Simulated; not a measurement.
# A vibration from a frozen displacement in CdBr2

Method: DFT PBEsol, scalar-relativistic, plane waves, PAW. Cutoff 420 eV, Γ-centred 6×6×6 k-points, Gaussian smearing of 0.05 eV. No spin polarisation. Energies are free energies at this smearing, counted from the undisturbed cell; pressure is positive in compression.

The undisturbed cell (as given, not relaxed at this level; it stands at 0.6 GPa, and it needn't be the usual structure):

```
Cd Br
1.0
     1.97500    1.14027    6.22333
    -1.97500    1.14027    6.22333
     0.00000   -2.28053    6.22333
Cd Br
1 2
Direct
  0.00000 0.00000 0.00000
  0.25000 0.25000 0.25000
  0.75000 0.75000 0.75000
```

The cell holds layers and no dispersion correction was added, so their binding is poorly described.

Every Br atom is moved by x along the Cartesian unit vector (0.000, -0.826, 0.564); the cell and all other atoms stay fixed. The cell's volume is 84.09 Å³; the moved atoms weigh 159.808 u together and the others 112.414 u. Some rows repeat others by symmetry and weren't run.

```csv
x (Å),ΔE (meV/cell),total force on the moved atoms along the move (eV/Å),pressure (GPa)
-0.5000,798.78,4.4280,5.4217
-0.4375,557.53,3.3370,4.0852
-0.3750,376.68,2.4856,3.0353
-0.3125,242.94,1.8214,2.2230
-0.2500,146.02,1.3009,1.6086
-0.1875,78.10,0.8878,1.1612
-0.1250,33.45,0.5512,0.8576
-0.0625,8.18,0.2637,0.6818
0.0000,0.00,0.0000,0.6243
0.0625,8.18,-0.2637,0.6818
0.1250,33.45,-0.5512,0.8576
0.1875,78.10,-0.8878,1.1612
0.2500,146.02,-1.3009,1.6086
0.3125,242.94,-1.8214,2.2230
0.3750,376.68,-2.4856,3.0353
0.4375,557.53,-3.3370,4.0852
0.5000,798.78,-4.4280,5.4217
```

Task: What frequency belongs to this motion?

Result: The force constant is k = −dF/dx = 4.219 eV/Å², from the parabola through x = -0.0625, 0 and 0.0625. In every cell the moved atoms swing against the rest, so the mass is μ = m₁m₂/(m₁ + m₂) = 65.993 u, and ν̃ = 521.5 cm⁻¹ × √(|k|/μ) = 132 cm⁻¹. The pattern needn't be a normal mode: ν̃² is then a weighted mean of the squared nonzero frequencies at the zone centre of this cell, taken without macroscopic field, so it lies between the lowest and the highest of them.

Task: How far does the harmonic law reach?

Result: At x = -0.500 Å, kx²/2 = 527.34 meV against the computed 798.78 meV (+51.5 %): the well stiffens in this direction at large amplitude.

Task: The pressure changes with x². What does that say about the frequency under compression?

Result: With E = k(V)x²/2, k ∝ V^(−2γ) and x scaling with the cell as V^(1/3), P − P0 = −∂E/∂V = (2γ − 2/3) ΔE/V. At x = 0.1250 Å, V(P − P0) = 84.09 × 0.23339 / 160.2 eV = 122.50 meV and ΔE = 33.45 meV, so γ = 1/3 + V(P − P0)/(2ΔE) = 2.16. This is the Grüneisen parameter of the motion under uniform scaling of the cell: shrinking the cell evenly by 1 % in volume raises the frequency by about 2.16 %.

Timing: 9 of the runs behind this (PBEsol single point; inputs of 3 atoms) took 3.4 to 15 s of wall time each (median 11 s), on one thread of Arm Neoverse V1. Launch command: `dft run input.yaml --threads 1 --pin off --max-ram 2560MiB --backend cpu --events-out ev --progress --plain --runs-dir out`. The hosts were shared with other jobs. The program was a development build.
